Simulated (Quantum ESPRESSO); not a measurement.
Wanted: the native input for a Quantum ESPRESSO 7.5 run.

```
Task                       : work function
Functional                 : PBE
Potentials or basis        : PseudoDojo 0.4.1 SR PBE standard
Cutoff                     : 1116 eV
Density cutoff             : 4463 eV
k mesh                     : 10 × 10 × 1
Occupations                : fermi-dirac, width 0.05 eV
Spin                       : no spin polarisation
Boundary across the vacuum : none
Mixing mode                : local-TF
Mixing beta                : 0.3
Most SCF iterations        : 150
SCF threshold              : 7e-09 Ry
```

The system is Ag3Au4, a slab with vacuum.

```
Au Ag
1.0
     2.91518    0.00000    0.00000
    -1.45759    2.52462    0.00000
     0.00000    0.00000   29.19192
Au Ag
4 3
Direct
  0.33333 0.66667 0.25692
  0.00000 0.00000 0.41897
  0.66667 0.33333 0.58103
  0.33333 0.66667 0.74308
  0.66667 0.33333 0.33795
  0.33333 0.66667 0.50000
  0.00000 0.00000 0.66205
```

These files were run (other wordings do the same):

pw.in

```
&CONTROL
  calculation = 'scf'
  prefix = 'pwscf'
  outdir = './tmp'
  pseudo_dir = './pseudo'
  tprnfor = .true.
  disk_io = 'low'
/
&SYSTEM
  ibrav = 0
  celldm(1) = 8
  nat = 7
  ntyp = 2
  ecutwfc = 82
  nbnd = 84
  occupations = 'smearing'
  smearing = 'fd'
  degauss = 0.00367493
/
&ELECTRONS
  conv_thr = 7d-09
  electron_maxstep = 150
  mixing_beta = 0.3
  mixing_mode = 'local-TF'
/
ATOMIC_SPECIES
Au   196.9666 Au.upf
Ag   107.8682 Ag.upf
CELL_PARAMETERS alat
  0.6886104678464  -0.0000000000000   0.0000000000000
 -0.3443052339259   0.5963541584684   0.0000000000000
  0.0000000000000   0.0000000000000   6.8955924956326
ATOMIC_POSITIONS crystal
Au     0.3333333333    0.6666666667    0.2569203796
Ag     0.6666666667    0.3333333333    0.3379469198
Au     0.0000000000    0.0000000000    0.4189734599
Ag     0.3333333334    0.6666666667    0.5000000000
Au     0.6666666667    0.3333333333    0.5810265401
Ag     0.0000000000    0.0000000000    0.6620530802
Au     0.3333333334    0.6666666667    0.7430796204
K_POINTS automatic
10 10 1 0 0 0
```

pp_density.in

```
&INPUTPP
  prefix = 'pwscf'
  outdir = './tmp'
  filplot = 'density.dat'
  plot_num = 0
/
&PLOT
  nfile = 1
  filepp(1) = 'density.dat'
  iflag = 3
  output_format = 6
  fileout = 'density.cube'
/
```

pp_potential.in

```
&INPUTPP
  prefix = 'pwscf'
  outdir = './tmp'
  filplot = 'potential.dat'
  plot_num = 11
/
&PLOT
  nfile = 1
  filepp(1) = 'potential.dat'
  iflag = 3
  output_format = 6
  fileout = 'potential.cube'
/
```

pp_elf.in

```
&INPUTPP
  prefix = 'pwscf'
  outdir = './tmp'
  filplot = 'elf.dat'
  plot_num = 8
/
&PLOT
  nfile = 1
  filepp(1) = 'elf.dat'
  iflag = 3
  output_format = 6
  fileout = 'elf.cube'
/
```

Potentials or basis: PseudoDojo 0.4.1 SR PBE standard.

Command:

```console
$ OMP_NUM_THREADS=1 mpirun -n 2 pw.x -nk 2 -in pw.in > pw.out
$ OMP_NUM_THREADS=1 mpirun -n 1 pp.x -in pp_density.in > pp_density.out
$ OMP_NUM_THREADS=1 mpirun -n 1 pp.x -in pp_potential.in > pp_potential.out
$ OMP_NUM_THREADS=1 mpirun -n 1 pp.x -in pp_elf.in > pp_elf.out
```

It gave:

| Item | Value |
| --- | --- |
| Largest force | 0.107 eV/Å |
| Band gap on the k mesh | none (metal or under the smearing width) |
| Work function of the upper face | 4.86 eV |
| Work function of the lower face | 4.86 eV |

Wall time 6.7 min on 2 MPI ranks on Arm Neoverse V1, with other jobs on the host, peak memory 1 GiB a rank.
